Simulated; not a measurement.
Fermi surface of SnSb (Fm-3m)

```yaml
crystal:
  lattice:
    - [0.00000, 3.02136, 3.02136]
    - [3.02136, 0.00000, 3.02136]
    - [3.02136, 3.02136, 0.00000]
  atoms:
    - { symbol: Sn, position: [0.00000, 0.00000, 0.00000] }
    - { symbol: Sb, position: [0.50000, 0.50000, 0.50000] }
```

Level of theory, where no other is named: LDA, all-electron LAPW, scalar-relativistic. k mesh 10×10×10, fine mesh 16×16×16, Fermi-Dirac smearing of 0.050 eV, basis error target 1 meV/atom. The cell was relaxed by PAW under this functional, which moved its volume by -4 % from the database entry's.

Levels and slopes are solved on a 16×16×16 mesh, and each state is taken as quadratic over its cell.

What is the density of states at the Fermi level, and which bare Sommerfeld coefficient follows?

N(E_F) = 0.458 states/eV/atom (both spins), so γ = (π²/3) k_B² N(E_F) = 1.08 mJ/(mol-atom K²) without electron-phonon or spin-fluctuation enhancement.

What Drude plasma energy and σ/τ do the band velocities give?

(ħω_p,α)² = (e²/ε₀VN_k) Σ_nkσ (∂E/∂k_α)² δ(E − E_F) gives ħω_p = (9.19, 9.19, 9.19) eV along x, y, z, and σ/τ = ε₀ω_p² = 17.2×10²⁰ Ω⁻¹m⁻¹s⁻¹ along x. Weighted by the density of states, the mean Fermi speed is 1.29×10⁶ m/s; the surface has an area of 17.4 Å⁻² for each spin direction.

Which bands cross the Fermi level, and what do they carry?

```csv
band,filled part,N (states/eV/cell),speed (10⁶ m/s),5th to 95th percentile,area (Å⁻²),filling
1,0.98,0.266,0.605,0.26 to 1.15,2.38,nearly full
2,0.52,0.65,1.56,0.86 to 1.93,15.1,partly filled
```

Map the plane k₃ = 0 of the mesh: how many bands lie under the Fermi level at each point, counted from the least on the plane?

k₁ runs to the right and k₂ upwards, each from −½ to ½ with 0 in the middle (the axes needn't be at right angles):
```
2222221111222222
2222221111222222
2222211111122222
2222110111122222
2221100111112222
2111001111111122
1111111122111111
1111111222111111
1111111221111111
2221111111100111
2222211111001122
2222221111011222
2222221111112222
2222222111122222
2222222111122222
2222222111222222
```

On PAW files the program sums the optical response inside the mesh cells, interband lines and its own Drude term. Where does ε₁ rise through zero (a sharp plasmon if ε₂ is small there), and how much light is reflected?

```
Fine mesh                         : 16, 16, 16
Window top                        : 20 eV
Line width                        : 0.1 eV
Drude damping                     : 0.2 eV
ε₁ rises through zero at x        : 4.75, 14.43 eV
ε₂ there x                        : 3.83, 0.2
Plasma energy (x, y, z)           : 9.077, 9.077, 9.077 eV
Reflectivity at 1 eV, x-polarised : 0.8577
Reflectivity at 2 eV, x-polarised : 0.8723
Reflectivity at 3 eV, x-polarised : 0.8797
```

The plasma energy here is the program's own sum at the run's smearing; it differs from the value above by up to 1 %, through mesh and smearing.

What does PAW give for the same cell?

N(E_F) = 0.458 states/eV/atom and ħω_p,x = 9.19 eV.

Known limits: these sums move with the mesh, by several per cent and more for small sheets; frozen-core PAW files fitted under PBE, their cores solved anew for the functional of the run.

Of two timed runs behind this (LDA band structure; inputs of 2 atoms), the shorter needed 1.8 min of wall time and the longer 2.3 min, on one thread of Intel Xeon Platinum 8375C (Ice Lake). Launch command: `dft run input.yaml --threads 1 --pin off --max-ram 3072MiB --backend cpu --events-out ev --progress --plain --runs-dir out`. The hosts were shared, and the program was a development build.
